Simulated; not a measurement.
The system is HgSe.

```
CELL_PARAMETERS angstrom
0.00000 2.90461 2.90461
2.90461 0.00000 2.90461
2.90461 2.90461 0.00000
ATOMIC_POSITIONS crystal
Hg 0.00000 0.00000 0.00000
Se 0.50000 0.50000 0.50000
```

Measurements of this composition are mostly on another form, of space group No. 216.

- Program: an electronic-structure code
- Task: relaxation of cell and atoms
- Functional: revPBE
- Dispersion: D4
- Potentials or basis: built-in PAW
- Cutoff: 420 eV (not typed: the program's choice for these potentials)
- k mesh: 8 × 8 × 8
- Occupations: fermi-dirac, width 0.05 eV
- Spin: no spin polarisation

At the start: volume 24.51 Å³/atom.

Question: How do energy, volume and symmetry change on relaxing?

Answer: It ends after 5 steps and the volume is 23.13 Å³/atom (-5.6 %); space group Fm-3m (No. 225, to 0.05 Å).

Step by step:
```
step  energy change (eV)  largest force (eV/Å)  volume (Å³)
   1              0.0000                0.0000        49.01
   2             -0.0205                0.0000        44.73
   3             -0.0311                0.0000        46.43
   4             -0.0313                0.0000        46.25
   5             -0.0308                0.0000        46.25
```

Final structure:
```xyz
2
Lattice="0.0000 2.8491 2.8491 2.8491 0.0000 2.8491 2.8491 2.8491 0.0000" Properties=species:S:1:pos:R:3 pbc="T T T"
Hg    0.0000    0.0000    0.0000
Se    2.8491    2.8491    2.8491
```

Caveat: the plane-wave basis is chosen anew once the cell has moved, so the energies of steps on either side of that aren't comparable; pairwise dispersion overbinds metals, which lowers pressure and volume; the PAW data sets come from PBE, with cores solved anew for the run's functional, which leaves a small shift of forces and pressure.

Cost: the revPBE+D4 cell relaxation behind this (2 atoms in its input) took 6 s of wall time on 2 threads of Arm Neoverse V1, with a peak memory of 0.34 GiB. Command: `dft run input.yaml --threads 2 --pin off --max-ram 5632MiB --backend cpu --events-out ev --progress --plain --runs-dir out`. The host was shared, and the program was a development build.
